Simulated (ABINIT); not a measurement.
## TiSi in ABINIT: convergence with pawecutdg

Input of the first run (pawecutdg 15.5); the others differ in this setting and in those tied to it:

run.abi

```
# Pseudopotentials
pp_dirpath "./"
pseudos "Ti.GGA_PBE-JTH.xml, Si.GGA_PBE-JTH.xml"

# Structure
acell 3*1.0 Angstrom
rprim
     3.7989490000     0.0000000000     0.0000000000
     0.0000000000     1.8066970000     2.1394810000
     0.0000000000    -1.8066970000     2.1394810000
ntypat 2
znucl 22 14
natom 2
typat 1 2
xred
     0.0000000000     0.0448360000     0.0448360000
     0.5000000000     0.5566640000     0.5566640000
chkprim 0
chksymtnons 0
tolsym 1.0e-6

# Plane-wave basis
ecut 15.0
pawecutdg 15.5
pawxcdev 0

# k points
kptopt 1
ngkpt 7 10 10
nshiftk 1
shiftk 0.0 0.0 0.0

# Exchange and correlation
ixc 15

# Bands and occupations
nband 12
occopt 3
tsmear 0.1 eV

# SCF cycle
nstep 100
tolvrs 1.0e-9

# Output
iomode 3
prtwf 0
prtden 0
prteig 0
prtebands 0
enunit 2
```

Potentials or basis: JTH PAW PBE v2.0.

Command:

```console
$ abinit run.abi > log 2>&1
```

The cell comes from a database or a generator and needn't be the stable form of this composition.

Hardware: 1 thread of AMD EPYC 9R45 96-Core Processor (Zen 5), with other jobs on the host.

Q: The values tried are 15.5, 18, 22.5, 27, 33, 40.5, 49.5, loosest first. From which on does the pressure stay within 0.1 GPa of the tightest run that finished?

A: From 18 on.

| pawecutdg | energy less the tightest run, at zero smearing (meV/atom) | pressure (GPa) | largest force (eV/Å) | SCF cycles | CPU time (s) | peak memory (GiB) |
| --- | --- | --- | --- | --- | --- | --- |
| 15.5 | 1.78 | 3.17 | 0.052 | 36 | 38 | 0.11 |
| 18 | 3.76 | 2.83 | 0.046 | 38 | 40 | 0.11 |
| 22.5 | 1.36 | 2.77 | 0.046 | 38 | 41 | 0.11 |
| 27 | 0.18 | 2.93 | 0.050 | 33 | 36 | 0.12 |
| 33 | 0.95 | 2.82 | 0.049 | 36 | 39 | 0.12 |
| 40.5 | -0.04 | 2.86 | 0.047 | 36 | 38 | 0.12 |
| 49.5 | 0.00 | 2.86 | 0.048 | 38 | 38 | 0.12 |

Against the tightest run, the energy stays within 1 meV/atom from 27 on; the largest force stays within 0.005 eV/Å from 15.5 on. The tightest run that finished is the yardstick and may itself not be fully converged.

Caveat, for the tightest run too: the PAW data sets were made with another functional, which shifts forces and pressure a little.
